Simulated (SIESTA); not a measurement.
The system is SnS2 (Berndtite-2T).

```
CELL_PARAMETERS angstrom
3.63900 0.00000 0.00000
-1.81950 3.15147 0.00000
0.00000 0.00000 5.86800
ATOMIC_POSITIONS crystal
Sn 0.00000 0.00000 0.00000
S 0.66667 0.33333 0.75000
S 0.33333 0.66667 0.25000
```

* Program: SIESTA 5.4.2
* Task: relaxation of cell and atoms
* Functional: vdW-DF2
* Potentials or basis: PseudoDojo 0.4 standard (PBE files)
* Basis: DZP (energy shift 0.002 Ry)
* Grid cutoff: 500 Ry
* Energy shift: 0.002 Ry
* k mesh: 8 × 8 × 5
* Occupations: fermi-dirac, width 0.05 eV
* Spin: no spin polarisation

At the start: pressure 13.1 GPa; volume 22.43 Å³/atom.

**Question.** Where does the relaxation end?

**Answer.** Over 10 steps the energy falls by 150.9 meV/atom and the volume is 25.59 Å³/atom (+14.1 %); space group P-3m1 (No. 164, to 0.05 Å).

Step by step:
```csv
step,energy change (eV),largest force (eV/Å),pressure (GPa),volume (Å³)
1,0.0000,1.4338,13.06,67.30
2,-0.1373,0.9200,10.25,68.21
3,-0.3095,0.0349,4.96,70.61
4,-0.3417,0.1763,3.68,71.60
5,-0.4425,0.0088,0.88,76.12
6,-0.4455,0.1701,0.87,76.94
7,-0.4396,0.3125,1.00,77.43
8,-0.4391,0.3245,0.89,77.63
9,-0.4491,0.1151,-0.17,77.63
10,-0.4527,0.0017,0.00,76.78
```

Final structure:
```
Sn S
1.0
     3.90075    0.00022    0.00001
    -1.95018    3.37826   -0.00001
     0.00001   -0.00001    5.82603
Sn S
1 2
Cartesian
  0.0000 0.0000 0.0000
  1.9505 1.1262 4.2982
  0.0001 2.2523 1.5278
```

Caveat: semicore shells carry a single zeta, which can move pressures by several GPa and volumes by a few percent; the potentials were made for another functional, which shifts forces and pressure; the volume moved by +14 % from the deposited cell, more than functionals usually miss; the basis of atomic orbitals isn't converged, which shifts pressures, moduli and gaps.

The vdW-DF2 cell relaxation behind this (3 atoms in its input) needed 9.5 min of wall time on one thread of Intel Xeon Platinum 8223CL (Skylake/Cascade Lake). Command: `siesta < SnS2.fdf > SnS2.out 2>&1`. The host was shared, so the time is rough.
